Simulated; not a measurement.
# GaSb: enthalpy against pressure

GaSb, P6_3mc, a = 4.380 Å, c = 7.216 Å. This isn't the usual stable structure of the compound. The program: PBE, PAW, 420 eV, Γ-centred 12×12×6 mesh on 4 atoms, Gaussian smearing 0.10 eV; no spin polarisation. Cell and atoms are relaxed at each pressure, and no other structure is tried; the real crystal is known to change phase within this range, so the rows at high pressure are metastable. y is the enthalpy over the state at zero pressure; there V0 = 29.970 Å³/atom. The pressures are the targets, met within 0.02 GPa.

```tsv
P (GPa)	y (eV/atom)
-2.0	-0.3833
0.0	0.0000
2.0	0.3663
5.0	0.8913
10.0	?
20.0	3.2419
40.0	5.9710
```

Q: Fit y = c1 P + c2 P² + c3 P³ to the other rows, say what c1 and c2 mean, and predict the missing value.

A: Least squares on the rows shown. y = 0.18604 P − 0.0014776 P² + 1.3966×10⁻⁵ P³. Since dH/dP = V, c1 is V0: 0.18604 eV/GPa × 160.2 = 29.804 Å³ against 29.970; c2 = −V0/(2B0) gives B0 = 63 GPa, where a Birch–Murnaghan fit to the volumes of the same runs (not shown) gives 45 GPa: a cubic over this range folds the higher terms into c2. Above P = −c2/(3 c3) = 35 GPa the cubic's slope, the volume, would rise with pressure, so the form fails there. At P = 10.0 the fit asked for gives 1.7266 eV/atom. The run gave 1.7174 eV/atom, so the fit is 0.0092 eV/atom too high, 0.14 % of the span of the series, against an rms of 0.0029 eV/atom on the fitted rows. With a term in P⁴ added, a fit to the same known rows predicts 1.7133 eV/atom, a smaller miss on the other side.

The mesh isn't the same in all rows (12×12×6, 12×12×8).

Time and hardware: 11 of the runs behind this (inputs of 4 atoms) needed 28 s to 2.3 min of wall time each (median 74 s), on one thread of Intel Xeon Platinum 8488C (Sapphire Rapids). Among them: PBE cell relaxation, 2 min. Launch command: `dft run input.yaml --threads 1 --pin off --max-ram 2560MiB --backend cpu --events-out ev --progress --plain --runs-dir out`. The hosts were shared, and the program was a development build.
